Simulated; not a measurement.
**Ga2O3: band structure with LDA**

The system is Ga2O3.

```xyz
10
Lattice="2.5879 1.4655 4.3652 -2.3592 1.5419 4.2134 0.1805 -3.3804 4.4091" Properties=species:S:1:pos:R:3 pbc="T T T"
Ga    0.0309   -0.1426    4.5307
Ga    0.0656   -0.0339    1.8673
Ga    0.2201   -0.1871    8.3629
Ga    0.3181   -0.3293   11.0919
O    -0.7770    1.4584    7.5681
O    -0.4914   -1.9835    7.6013
O     1.9957   -0.0728    7.6518
O     1.2031   -1.8266    5.4588
O     0.9167    1.4940    5.4508
O    -1.4356   -0.2417    5.3545
```

* Program: an electronic-structure code
* Task: band structure
* Functional: LDA
* Potentials or basis: built-in PAW
* Cutoff: 420 eV (not typed: the program's choice for these potentials)
* k mesh: 7 × 7 × 6
* Occupations: fermi-dirac, width 0.05 eV
* Spin: no spin polarisation
* Path: [["X", "G", "Y"], ["L", "G", "Z"], ["N", "G", "M"], ["R", "G"]]
* Points for each segment of the path: 10

```json
{
 "Pressure": "-13.5 GPa",
 "Largest force": "4.528 eV/Å",
 "Band gap on the k mesh": "1.37 eV, indirect (least direct gap 1.43 eV)",
 "Band gap along the path": "1.40 eV, indirect (least direct gap 1.43 eV)"
}
```

Forces on the atoms (eV/Å):
```
Ga   4.261  1.417 -0.513
Ga  -0.179 -0.368 -0.701
Ga  -0.161 -0.521 -0.884
Ga   0.585 -0.183  0.505
O   -0.185 -0.134 -0.457
O   -0.391  0.376 -0.354
O   -0.668 -0.845 -0.484
O    0.492 -0.155  0.685
O    0.216  0.738  0.052
O   -3.971 -0.325  2.152
```

Stress tensor (GPa, compression positive):
```
 -8.03   2.85  -8.42
  2.85 -33.57   2.95
 -8.42   2.95   1.03
```

Levels at the corners of the path, in eV from the valence-band top:
| point | band 40 | band 41 | band 42 | band 43 | band 44 | band 45 | band 46 | band 47 | band 48 | band 49 |
| --- | --- | --- | --- | --- | --- | --- | --- | --- | --- | --- |
| X | -1.60 | -1.26 | -0.94 | -0.40 | -0.06 | 4.67 | 4.89 | 4.96 | 5.98 | 7.92 |
| Γ | -1.00 | -0.80 | -0.54 | -0.43 | -0.03 | 1.40 | 5.11 | 5.64 | 6.97 | 7.81 |
| Y | -1.49 | -1.01 | -0.85 | -0.76 | -0.56 | 4.18 | 4.61 | 5.94 | 6.94 | 7.64 |
| L | -1.39 | -1.17 | -0.95 | -0.65 | -0.27 | 4.64 | 5.08 | 5.57 | 6.54 | 6.63 |
| Γ | -1.00 | -0.80 | -0.54 | -0.43 | -0.03 | 1.40 | 5.11 | 5.64 | 6.97 | 7.81 |
| Z | -1.36 | -1.22 | -0.87 | -0.61 | -0.26 | 4.66 | 4.97 | 5.06 | 6.02 | 7.53 |
| N | -1.27 | -1.04 | -0.69 | -0.59 | -0.22 | 4.92 | 5.22 | 5.78 | 6.68 | 7.12 |
| Γ | -1.00 | -0.80 | -0.54 | -0.43 | -0.03 | 1.40 | 5.11 | 5.64 | 6.97 | 7.81 |
| M | -1.38 | -1.02 | -0.79 | -0.46 | -0.24 | 4.78 | 5.10 | 5.95 | 6.75 | 7.24 |
| R | -1.29 | -1.10 | -0.95 | -0.61 | -0.11 | 4.61 | 4.84 | 5.17 | 6.04 | 7.61 |
| Γ | -1.00 | -0.80 | -0.54 | -0.43 | -0.03 | 1.40 | 5.11 | 5.64 | 6.97 | 7.81 |

Run time: 56 s on 4 threads of Arm Neoverse V1 (shared host), peak memory 1 GiB.

Caveat: the pressure holds a Pulay correction of +1.0 GPa for the finite cutoff; the PAW data sets come from PBE, with cores solved anew for the run's functional, which leaves a small shift of forces and pressure; forces of over 1 eV/Å show positions far from the minimum, so gaps and moduli don't describe the material at rest. Expect the measured gap to be larger: semilocal functionals such as LDA lack the derivative discontinuity.
